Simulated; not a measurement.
CaCd2Sb2, settings compared

The command:

```bash
dft run input.yaml --threads 1 --pin off --max-ram 2560MiB --backend cpu --events-out ev --progress --plain --runs-dir out
```

The input file (plane waves):

```yaml
crystal:
  lattice:
    - [2.334288, 4.043103, 0.0]
    - [-2.334288, 4.043103, 0.0]
    - [0.0, 0.0, 7.62899]
  atoms:
    - { symbol: Cd, position: [0.3333, 0.3334, 0.6297] }
    - { symbol: Cd, position: [0.6667, 0.6666, 0.3703] }
    - { symbol: Sb, position: [0.3333, 0.3334, 0.2387] }
    - { symbol: Sb, position: [0.6667, 0.6666, 0.7613] }
    - { symbol: Ca, position: [0.0, 0.0, 0.0] }
  symmetry: { tolerance: 0.0003 }
kpoints:
  mp_grid: { grid: [5, 5, 3], shift: [0, 0, 0] }
magnetization:
  spin_polarized: false
scf:
  occupations: { method: fermi_dirac }
hamiltonian:
  pseudopotentials: { kind: paw }
  xc: r2scan
basis:
  ecutwfc: 500
output:
  forces: true
  stress: true
  eigenvalues: true
  write_density: true
  write_potential: true
  elf: true
  volumetric_format: npy
```

Origin of the cell: a database entry, scaled a little.

The smearing width isn't typed, so it takes its default of 0.1 eV.

Output of this run (shortened):

```
Warning: the atoms were moved onto the symmetric positions of the space group found under crystal.symmetry.tolerance 3.0e-4 (fractional; no operation is sought that the atoms, as they stand i […]
Pseudopotentials: kind: paw
Pseudopotential: Cd, paw, valence charge 20, recommended cutoff 500 eV (meta_gga), Cd.paw
Pseudopotential: Sb, paw, valence charge 15, recommended cutoff 500 eV (meta_gga), Sb.paw
Pseudopotential: Ca, paw, valence charge 10, recommended cutoff 500 eV (meta_gga), Ca.paw
Functional definition: r2SCAN
  exchange = r2scan_x(k0 = k0, k1 = k1, a1 = a1)
  correlation = r2scan_c
Crystal: 5 atoms, lattice volume = 144.001 Å³
Basis set: ecut = 500 eV, 3669 PW (Γ), exchange–correlation on 144×144×240 points (64 copies of the dense FFT grid, shifted against one another)
Bands: 48, of which v1, the nominal top of the filled ones, is band 40 counted from 1 (39 counted from 0)
[… 12 lines left out …]
Initial density: superposition of atomic densities (neutral atoms: chi_scale 0, normalization atom), corrected by the library's trained network
Functional: x = r2scan, c = r2scan; τ floored in thin density (d = 2e-4 eV/Å³)
SCF iter   1: F=—  HF=-31359.165771 eV  Δρ=5.65e-3  dr2=4.26e-2  dr2_τ=2.42e-2
SCF iter   2: F=—  HF=-31359.218698 eV  Δρ=3.12e-3  dr2=1.17e-2  dr2_τ=8.13e-4  defer=5
SCF iter   3: F=—  HF=-31359.219490 eV  Δρ=6.49e-4  dr2=5.98e-4  dr2_τ=5.31e-5  defer=5
SCF iter   4: F=—  HF=-31359.219740 eV  Δρ=1.93e-4  dr2=7.06e-5  dr2_τ=5.00e-6  defer=5
SCF iter   5: F=—  HF=-31359.219726 eV  Δρ=7.80e-5  dr2=8.98e-6  dr2_τ=3.81e-7  defer=5
SCF iter   6: F=—  HF=-31359.219728 eV  Δρ=1.95e-5  dr2=8.76e-7  dr2_τ=2.70e-8  defer=5
SCF iter   7: F=-31359.219728 eV  HF=-31359.219728 eV  Δρ=5.86e-6  dr2=7.07e-8  dr2_τ=3.14e-9
SCF 1 converged in 7 iterations: F = -31359.219728 eV  dr2 = 7.07e-8
SCF converged after 7 iterations
Free energy (F): -31359.219728 eV
Harris-Foulkes:  -31359.219728 eV  (|F-HF|=1.20e-8)
Internal energy: -31359.216321 eV  (E = F + TS)
E sigma→0 (E₀):  -31359.218025 eV
Entropy (-TS):   -0.003407 eV (-0.681 meV/atom)
Fermi energy:    9.970151 eV
--- Per-component energies (eV) ---
  E_band       = -1511.381087
  E_kinetic    = 1702.559988
  E_local      = -11980.249308  (includes V_loc(G=0)·N_el)
  E_nonlocal   = 858.808608
  E_hartree    = 5470.346595
  E_xc         = -729.003123
  E_vxc        = -892.583997  (∫ρ·V_xc dr)
  E_paw        = -18281.553478  (= ΣΔE_a)
  E_vpaw       = -2200.926749  (= ΣTr[D̂ρ^β])
  E_aug_tail   = 0.000006  (compensation charges beyond the density's cutoff)
  E_vtau       = 60.311568  (kinetic-family band-sum trace: ∫τ·v_τ [+ j·A + Jᵃ·Aᵃ] dr)
  E_ewald      = -8399.787478
  E_core_change = -0.338133  (= ΣΔE_core)
  E_smearing   = -0.003407  (= −TS)
  Σ components = -31359.219728   (vs F -31359.219728, Δ=0.00e0)
--- Forces (eV/Å), atoms counted from 1 ---
  atom   1  Cd     0.000000     0.000000    -0.000010
  atom   2  Cd     0.000000    -0.000000     0.000010
  atom   3  Sb    -0.000000     0.000000    -0.057600
  atom   4  Sb     0.000000    -0.000000     0.057600
  atom   5  Ca     0.000000     0.000000     0.000000
  max |Σ_I F_I| component: 1.85e-17 eV/Å
--- Stress (GPa, compression-positive) ---
        0.398082       0.000000       0.000000
        0.000000       0.398082       0.000000
        0.000000       0.000000       0.124483
  P = ⅓ Tr σ = 0.3069 GPa (3.069 kbar)
```

The same input was run again with these changes:

1. `scf.occupations.method` fermi_dirac → tetrahedron_uncorrected; `scf.n_extra_bands` default → 1
2. `scf.algorithm` default → density_mixing; `scf.occupations.method` fermi_dirac → gaussian; `scf.occupations.width` default → 0.05
3. `kpoints.mp_grid.grid` [5, 5, 3] → [6, 6, 4]; `hamiltonian.xc` r2scan → pbesol; `scf.occupations.width` default → 0.001
4. `hamiltonian.xc` r2scan → PBE-sol; `scf.max_iter` default → 75

```
 run            end  SCF iterations  P (GPa)  max force component (eV/Å)  moment (μB)  ΔE(σ→0) (meV/atom)
base      converged               7     0.31                       0.058            –                   0
   1      converged               7     0.30                       0.061            –               -0.18
   2      converged               7     0.30                       0.061            –               -0.18
   3      converged               8    -1.32                       0.033            –                   –
   4  input refused               0        –                           –            –                   –
```

Energies are compared only where functional, datasets, charge and starting cell are the same.

Caveats of the base run: no spin-orbit coupling, though heavy elements are present; the k mesh is coarse if the cell is a metal.

The base run ran for 14 s on 1 thread of Arm Neoverse V2 (shared host), peak memory 0.76 GiB, from the program's own first density.
